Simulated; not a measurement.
## Ti₃AlC: dependence on the functional

Method: plane-wave DFT with PAW. The atoms stay where they are, in a cell that isn't relaxed at these levels; pressure is positive in compression.

```xyz
5
Lattice="4.1699 0.0000 0.0000 0.0000 4.1699 0.0000 0.0000 0.0000 4.1699" Properties=species:S:1:pos:R:3 pbc="T T T"
Ti    2.0850    2.0850    0.0000
Ti    2.0850    0.0000    2.0850
Ti    0.0000    2.0850    2.0850
Al    0.0000    0.0000    0.0000
C     2.0850    2.0850    2.0850
```

- occupation rule: Gaussian smearing, 0.1 eV
- spin treatment: unpolarised

```tsv
functional	mesh	cutoff (eV)	gap on mesh (eV)	P (GPa)
PBE	8×8×8	420	metal	1.0
PBEsol	8×8×8	420	metal	-3.3
```

(1) What do the runs give for LDA, r2SCAN?

Answers

(1) They give:

```
functional mesh cutoff (eV) gap on mesh (eV) P (GPa)
       LDA  8×8×8          420             metal     -7.3
    r2SCAN  8×8×8          500             metal     -0.3
```

Wall times with 5 atoms in the input: LDA single point, 3.9 s; PBE single point, 4.8 s; PBEsol single point, 5.8 s; r2SCAN single point, 12 s. They ran on one thread of Arm Neoverse V1. Each time covers all that its run computed. The hosts were shared, and the program was a development build.
